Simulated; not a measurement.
The system is CdI2.

```
I Cd
1.0
     4.24400    0.00000    0.00000
    -2.12200    3.67541    0.00000
     0.00000    0.00000    6.85900
I Cd
2 1
Direct
  0.66667 0.33333 0.75080
  0.33333 0.66667 0.24920
  0.00000 0.00000 0.00000
```

Base run:

```yaml
Program: an electronic-structure code
Functional: PBEsol
Potentials_or_basis: all-electron LAPW, scalar-relativistic
Cutoff: 196 eV (chosen from the basis error)
Basis_error_allowed: 0.002 eV/atom
k_mesh: 7 × 7 × 4
Occupations: fermi-dirac, width 0.05 eV
Spin: no spin polarisation
```

Its results: band gap on the k mesh 2.34 eV, indirect (least direct gap 2.51 eV); pressure -0.4 GPa; largest force 0.095 eV/Å.

Question: The run is repeated on the same cell with these changes: potentials or basis from all-electron LAPW, scalar-relativistic to all-electron LAPW, non-relativistic. What comes out?

Answer: Band gap on the k mesh 2.82 eV, indirect (least direct gap 3.12 eV); pressure 0.8 GPa; largest force 0.061 eV/Å.

Caveats: spin-orbit coupling is left out, which moves the levels of the heavy elements; this functional lacks dispersion, which binds the layers, so the pressure and a relaxed spacing across them are unreliable; relativity is left out, which matters for the heavier elements (some runs).

Of two timed runs behind this (PBEsol band structure; inputs of 3 atoms), the shorter took 30 s of wall time and the longer 33 s, on 2 threads of Intel Xeon at 2.5 GHz (Skylake/Cascade Lake). Launch command: `dft run input.yaml --threads 2 --pin off --max-ram 8192MiB --backend cpu --events-out ev --progress --plain --runs-dir out`. The hosts were shared, so the times are rough. The program was a development build.
